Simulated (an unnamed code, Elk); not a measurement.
## Core levels of MgTe

```
Mg Te
1.0
     4.54000    0.00000    0.00000
    -2.27000    3.93176    0.00000
     0.00000    0.00000    7.39500
Mg Te
2 2
Cartesian
  0.0000 2.6212 0.0000
  2.2700 1.3106 3.6975
  0.0000 2.6212 2.7361
  2.2700 1.3106 6.4336
```

Atom numbers follow the list: Mg1, Mg2, Te3, Te4.

The cell is COD entry 1538744, as deposited and not checked against the literature; nothing was relaxed.

Level of theory: Elk 11.2.3 with local patches, DFT, PBE, all-electron APW+lo, Dirac cores, scalar-relativistic bands.

The runs use a Γ-centred 7×7×4 k mesh, Fermi–Dirac smearing of 0.0544 eV, R·Kmax = 8 on the mean sphere radius, lmax = 10, no spin polarisation; local orbitals for empty d or f shells were added to the species files; the unnamed code's LAPW agrees with Elk's plain run of this crystal within 0.15 eV in the gap (where the two part, Elk's levels and gaps are left out).

Levels are Kohn–Sham eigenvalues in eV below the valence-band top. Cores are solved by the Dirac equation on point nuclei, without Breit or QED terms; the bands are scalar-relativistic. These are initial-state values: measured binding energies are usually larger (except deep s levels of the heaviest atoms), while splittings and shifts carry over better.

Mg1 (sphere radius 2.18 bohr, 10.45 e inside): 1s 1254.78
Te3 (sphere radius 2.58 bohr, 50.06 e inside): 1s 31600.5, 2s 4838.9, 2p1/2 4533.1, 2p3/2 4258.6, 3s 957.78, 3p1/2 832.10, 3p3/2 780.93, 3d3/2 559.33, 3d5/2 548.63, 4s 157.72, 4p1/2 114.54, 4p3/2 104.83

Q: What are the spin–orbit splittings of the core shells of Te3?

A: 2p 274.5 eV, 3p 51.2 eV, 3d 10.7 eV, 4p 9.7 eV.

Shifts from these values (positive: deeper below the valence-band top) under changes of the run:

| change | Mg1 1s (eV) | Te3 1s (eV) | Te3 4p3/2 (eV) |
| --- | --- | --- | --- |
| volume scaled by 0.94 | ? | +0.01 | +0.03 |
| volume scaled by 0.98 | -0.05 | 0.00 | +0.01 |
| volume scaled by 1.01 | +0.02 | 0.00 | 0.00 |
| volume scaled by 1.04 | +0.10 | 0.00 | -0.02 |
| volume scaled by 0.96 | -0.10 | 0.00 | +0.02 |
| volume scaled by 0.99 | -0.02 | 0.00 | 0.00 |
| volume scaled by 1.02 | +0.05 | 0.00 | -0.01 |
| volume scaled by 1.06 | ? | 0.00 | -0.02 |

Q: Fill in "Mg1 1s (eV)" for the row "volume scaled by 0.94".

A: -0.15.

Q: What belongs in the row "volume scaled by 1.06", column "Mg1 1s (eV)"?

A: +0.15.

Wall time of the runs with 4 atoms in the input: unnamed code, 1.7 min. They ran on one thread of various Arm Neoverse and Intel Xeon processors (where recorded). Each time covers all that its run computed. Some hosts were shared, so the times are rough. The unnamed code was a development build.
